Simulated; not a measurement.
LaCl3 (P6_3/m) from a database of computed structures at its r2SCAN geometry, run in a PAW code at 4 levels of theory. (Simulation; spin polarisation is off.)

The LDA input:
```yaml
crystal:
  lattice:
    - [7.5523067186, 0.0, 0.0]
    - [-3.7761533593, 6.5404894755, 0.0]
    - [0.0, 0.0, 4.3758555283]
  atoms:
    - { symbol: La, position: [0.6666666667, 0.3333333333, 0.75] }
    - { symbol: La, position: [0.3333333333, 0.6666666667, 0.25] }
    - { symbol: Cl, position: [0.6102020659, 0.6965484902, 0.75] }
    - { symbol: Cl, position: [0.9136535758, 0.6102020659, 0.25] }
    - { symbol: Cl, position: [0.3897979341, 0.3034515098, 0.25] }
    - { symbol: Cl, position: [0.0863464242, 0.3897979341, 0.75] }
    - { symbol: Cl, position: [0.3034515098, 0.9136535758, 0.75] }
    - { symbol: Cl, position: [0.6965484902, 0.0863464242, 0.25] }
kpoints:
  mp_grid: { grid: [6, 6, 6] }
  band_path:
    path:
      - [0.0, 0.0, 0.0]
      - [0.5, 0.0, 0.0]
      - [0.3333333333, 0.3333333333, 0.0]
      - [0.0, 0.0, 0.5]
      - [0.5, 0.0, 0.5]
      - [0.3333333333, 0.3333333333, 0.5]
      - [0.0, 0.5, 0.0]
    npoints: 1
hamiltonian:
  xc: lda
scf:
  occupations: { method: fixed }
  n_extra_bands: 6
output:
  forces: true
  stress: true
  eigenvalues: true
```

Main results, then, where recorded, the levels near the gap in eV from the Fermi energy (columns number the bands from 0), one row a point of the path (Γ, M, K, A, L, H, M):
```
Crystal: 8 atoms, lattice volume = 216.149 Å³
Symmetry: 12 space group operations
Space group: P63/m (ITA 176)
```
```
Basis set: ecut = 420 eV, 4263 PW (Γ)
Bands: 38, of which v1, the nominal top of the filled ones, is band 32 counted from 1 (31 counted from 0)
k-points: 32 of 216
Free energy (F): -18436.160517 eV
Fermi energy:    3.712568 eV
--- Forces (eV/Å), atoms counted from 1 ---
  atom   1  La      0.00000      0.00000      0.00000
  atom   2  La      0.00000      0.00000      0.00000
  atom   3  Cl    -0.15468    -0.19051      0.00000
  atom   4  Cl      0.08764    -0.22921      0.00000
  atom   5  Cl      0.15468      0.19051      0.00000
  atom   6  Cl    -0.08764      0.22921      0.00000
  atom   7  Cl      0.24233    -0.03871      0.00000
  atom   8  Cl    -0.24233      0.03871      0.00000
--- Stress (GPa, compression-positive) ---
       -3.818804       0.000000       0.000000
        0.000000      -3.818804       0.000000
        0.000000       0.000000      -4.311087
  P = ⅓ Tr σ = -3.9829 GPa (-39.829 kbar)
```
```tsv
band_29	band_30	band_31	band_32	band_33	band_34
-0.098	-0.024	-0.024	3.687	3.703	3.703
-0.562	-0.309	0.000	3.708	3.717	3.718
-0.351	-0.163	-0.163	3.709	3.716	3.716
-0.462	-0.462	-0.462	3.614	3.614	3.798
-0.453	-0.283	-0.283	3.658	3.658	3.755
-0.423	-0.305	-0.305	3.666	3.666	3.749
-0.562	-0.309	0.000	3.708	3.717	3.718
```

With LDA the valence top lies at M and the conduction bottom at A, 3.61 eV higher; the smallest vertical gap, at M, is 3.71 eV.

r2SCAN. Against the first input these blocks differ (the band path and keys that only write files left aside):
```yaml
hamiltonian:
  xc: r2scan
```

```
Basis set: ecut = 500 eV, 5481 PW (Γ)
Bands: 38, of which v1, the nominal top of the filled ones, is band 32 counted from 1 (31 counted from 0)
k-points: 32 of 216
Free energy (F): -19052.815777 eV
Fermi energy:    3.609556 eV
--- Forces (eV/Å), atoms counted from 1 ---
  atom   1  La      0.00000      0.00000      0.00000
  atom   2  La      0.00000      0.00000      0.00000
  atom   3  Cl      0.00221    -0.00296      0.00000
  atom   4  Cl      0.00366      0.00043      0.00000
  atom   5  Cl    -0.00221      0.00296      0.00000
  atom   6  Cl    -0.00366    -0.00043      0.00000
  atom   7  Cl      0.00146      0.00339      0.00000
  atom   8  Cl    -0.00146    -0.00339      0.00000
--- Stress (GPa, compression-positive) ---
       -0.026148       0.000000       0.000000
        0.000000      -0.026148       0.000000
        0.000000       0.000000       0.015699
  P = ⅓ Tr σ = -0.0122 GPa (-0.122 kbar)
```
```tsv
band_29	band_30	band_31	band_32	band_33	band_34
-0.116	-0.031	-0.031	4.391	4.427	4.427
-0.570	-0.308	0.000	4.422	4.423	4.431
-0.363	-0.161	-0.161	4.422	4.422	4.432
-0.466	-0.466	-0.466	4.336	4.336	4.510
-0.454	-0.286	-0.286	4.375	4.375	4.473
-0.425	-0.305	-0.305	4.383	4.383	4.470
-0.570	-0.308	0.000	4.422	4.423	4.431
```

r2SCAN gives an indirect gap of 4.34 eV, from M to A; the least direct gap is 4.42 eV at M. The lowest empty level at L lies only 39 meV higher, so the place of the conduction bottom isn't settled. The mean stress is close to zero (-0.01 GPa).

PBE0. Against the first input these blocks differ (the band path and keys that only write files left aside):
```yaml
kpoints:
  mp_grid: { grid: [3, 3, 4] }
hamiltonian:
  xc: pbe0
```

```
Basis set: ecut = 420 eV, 4263 PW (Γ)
Bands: 38, of which v1, the nominal top of the filled ones, is band 32 counted from 1 (31 counted from 0)
k-points: 9 of 36
Exchange kernel: α = 0.2500, full range, Wigner–Seitz truncation, v(0) = 13477.2784 eV·Å³, q-mesh 3×3×4
hybrid outer 1: dexx = +5.105e-2 eV, tail = 1.18e-4 eV
hybrid outer 2: dexx = +2.378e-6 eV, tail = 9.93e-8 eV, Δε = 1.64e-3 eV, ΔF = 9.26e-3 eV/Å
hybrid outer 3: dexx = +1.966e-9 eV, tail = 4.72e-10 eV, Δε = 1.57e-5 eV, ΔF = 8.66e-5 eV/Å
Free energy (F): -19009.579891 eV
Fermi energy:    2.655651 eV
--- Forces (eV/Å), atoms counted from 1 ---
  atom   1  La      0.00000      0.00000      0.00000
  atom   2  La      0.00000      0.00000      0.00000
  atom   3  Cl    -0.04488    -0.05224      0.00000
  atom   4  Cl      0.02280    -0.06499      0.00000
  atom   5  Cl      0.04488      0.05224      0.00000
  atom   6  Cl    -0.02280      0.06499      0.00000
  atom   7  Cl      0.06768    -0.01274      0.00000
  atom   8  Cl    -0.06768      0.01274      0.00000
--- Stress (GPa, compression-positive) ---
       -0.291889       0.000000       0.000000
        0.000000      -0.291889       0.000000
        0.000000       0.000000      -0.289325
  P = ⅓ Tr σ = -0.2910 GPa (-2.910 kbar)
```
```tsv
band_29	band_30	band_31	band_32	band_33	band_34
-0.085	0.000	0.000	6.528	6.978	6.978
-0.566	-0.300	0.020	6.754	6.989	7.067
-0.344	-0.149	-0.149	6.949	6.953	6.953
-0.470	-0.470	-0.470	7.255	7.255	7.432
-0.459	-0.272	-0.272	7.278	7.278	7.418
-0.406	-0.298	-0.298	7.322	7.322	7.419
-0.566	-0.300	0.020	6.754	6.989	7.067
```

PBE0 gives an indirect gap of 6.51 eV, from M to Γ; the least direct gap is 6.53 eV at Γ. Least and direct gap differ so little that the kind isn't settled. The mean stress, -0.3 GPa, is small, and the program warns that its thresholds are loose for a hybrid's stress.

Hartree-Fock. Against the first input these blocks differ (the band path and keys that only write files left aside):
```yaml
kpoints:
  mp_grid: { grid: [3, 3, 4] }
hamiltonian:
  xc: hf
```

```
Basis set: ecut = 420 eV, 4263 PW (Γ)
Bands: 38, of which v1, the nominal top of the filled ones, is band 32 counted from 1 (31 counted from 0)
k-points: 9 of 36
Exchange kernel: α = 1.0000, full range, Wigner–Seitz truncation, v(0) = 13477.2784 eV·Å³, q-mesh 3×3×4
hybrid outer 1: dexx = +1.807e0 eV, tail = 8.47e-3 eV
hybrid outer 2: dexx = +1.680e-3 eV, tail = 7.88e-5 eV, Δε = 4.52e-2 eV, ΔF = 5.53e-2 eV/Å
hybrid outer 3: dexx = +3.215e-6 eV, tail = 3.08e-7 eV, Δε = 8.73e-4 eV, ΔF = 2.21e-4 eV/Å
hybrid outer 4: dexx = +2.134e-8 eV, tail = 1.26e-8 eV, Δε = 9.80e-5 eV, ΔF = 3.88e-5 eV/Å
Free energy (F): -18771.323629 eV
Fermi energy:    -0.043732 eV
--- Forces (eV/Å), atoms counted from 1 ---
  atom   1  La      0.00000      0.00000      0.00000
  atom   2  La      0.00000      0.00000      0.00000
  atom   3  Cl      0.17458      0.19898      0.00000
  atom   4  Cl    -0.08503      0.25068      0.00000
  atom   5  Cl    -0.17458    -0.19898      0.00000
  atom   6  Cl      0.08503    -0.25068      0.00000
  atom   7  Cl    -0.25961      0.05170      0.00000
  atom   8  Cl      0.25961    -0.05170      0.00000
--- Stress (GPa, compression-positive) ---
        5.021833       0.000000       0.000000
        0.000000       5.021833       0.000000
        0.000000       0.000000       6.076157
  P = ⅓ Tr σ = 5.3733 GPa (53.733 kbar)
```
```tsv
band_29	band_30	band_31	band_32	band_33	band_34
-0.092	0.000	0.000	13.062	13.641	13.641
-0.649	-0.374	0.019	13.421	13.702	13.846
-0.397	-0.191	-0.191	13.667	13.667	13.738
-0.555	-0.555	-0.555	14.580	14.580	14.762
-0.545	-0.307	-0.307	14.532	14.532	14.790
-0.447	-0.341	-0.341	14.582	14.582	14.880
-0.649	-0.374	0.019	13.421	13.702	13.846
```

Hartree-Fock gives an indirect gap of 13.04 eV, from M to Γ; the least direct gap is 13.06 eV at Γ. Least and direct gap differ so little that the kind isn't settled. The mean pressure at these positions is +5.4 GPa, compression counted positive. (The program warns that its thresholds are loose for a hybrid's stress.)

The hybrids run on coarser meshes, which limits their stresses and small splittings of levels.

Totals of different functionals can't be compared.

Spin-orbit coupling is left out.

Time and hardware: 7 timed runs behind this (inputs of 8 atoms) took 7.1 to 88 s of wall time each (median 25 s), on 2 threads of AMD EPYC 7R13 (Zen 3), plus one NVIDIA H100 GPU for 2 of the runs. For example: LDA single point, 7.1 s on 2 threads; PBE band structure, 12 s on 2 threads; r2SCAN single point, 15 s on 2 threads; PBE relaxation, 25 s on 2 threads; PBE0 single point, 47 s on one NVIDIA H100 GPU, with 2 threads; r2SCAN relaxation, 47 s on 2 threads. The times give a sense of scale, and aren't a controlled comparison. The hosts were shared with other jobs. The program was a development build.
